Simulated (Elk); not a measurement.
OsRu: computed DOS

```
CELL_PARAMETERS angstrom
2.72701 0.00000 0.00000
-1.36351 2.36166 0.00000
0.00000 0.00000 4.30032
ATOMIC_POSITIONS crystal
Ru 0.00000 0.00000 0.00000
Os 0.33333 0.66667 0.50000
```

Structure from Materials Project entry mp-1220023 (possibly hypothetical), not relaxed further.

Spin–orbit coupling is left out, though it moves levels of the heavy atoms by tenths of an eV or more.

Theory: DFT, PBE, all-electron APW+lo, Dirac cores, scalar-relativistic bands (Elk 11.2.3 with local patches).

The runs use a Γ-centred 12×12×7 k mesh, Fermi–Dirac smearing of 0.0272 eV, R·Kmax = 8 on the mean sphere radius, lmax = 10, no spin polarisation; no run of a second program bears this one out, and levels, gaps and moments can depend on Elk's basis and start.

States per eV and cell, averaged over 0.6 eV, from -9.6 to 5.9 eV, with energies (bin centres) from the Fermi level; empty bins are left out. The partial columns, the largest 4 alone, are parts inside the muffin-tin spheres by angular momentum, or the part between the spheres (interstitial), summed over atoms of an element.

```tsv
E (eV)	total	Ru d	Os d	interstitial	Os p
-9.4	0.06	0.00	0.00	0.03	0.00
-8.8	0.13	0.00	0.00	0.07	0.00
-8.2	0.21	0.00	0.01	0.11	0.01
-7.6	0.29	0.01	0.02	0.14	0.01
-7.1	1.00	0.14	0.24	0.40	0.02
-6.5	1.55	0.32	0.44	0.56	0.03
-5.9	2.47	0.62	0.78	0.84	0.04
-5.3	2.14	0.56	0.69	0.69	0.05
-4.8	2.13	0.59	0.76	0.62	0.05
-4.2	2.55	0.90	0.75	0.72	0.08
-3.6	1.84	0.63	0.64	0.46	0.05
-3.0	2.88	1.08	0.99	0.65	0.06
-2.4	3.06	1.25	0.98	0.65	0.07
-1.9	2.84	1.16	0.88	0.61	0.09
-1.3	1.94	0.79	0.61	0.39	0.06
-0.7	1.61	0.66	0.57	0.28	0.04
-0.1	1.47	0.66	0.55	0.20	0.02
0.5	1.54	0.73	0.59	0.17	0.02
1.0	2.34	1.16	0.93	0.20	0.01
1.6	2.79	1.25	1.27	0.21	0.02
2.2	1.76	0.65	0.91	0.14	0.02
2.8	0.61	0.15	0.31	0.09	0.02
3.3	0.58	0.14	0.25	0.11	0.03
3.9	0.56	0.13	0.21	0.13	0.04
4.5	0.52	0.11	0.17	0.13	0.04
5.1	0.51	0.10	0.15	0.14	0.04
5.7	0.45	0.09	0.11	0.13	0.04
```

Task: Where is the centre of the filled Ru d states between -15 eV and the top of the filled states?

Result: -3.14 eV from the Fermi level.

The Elk run behind this (2 atoms in its input) took 3.4 min of wall time on one thread of Arm Neoverse N1. Command: `OMP_NUM_THREADS=1 elk`. The host was shared with other jobs.
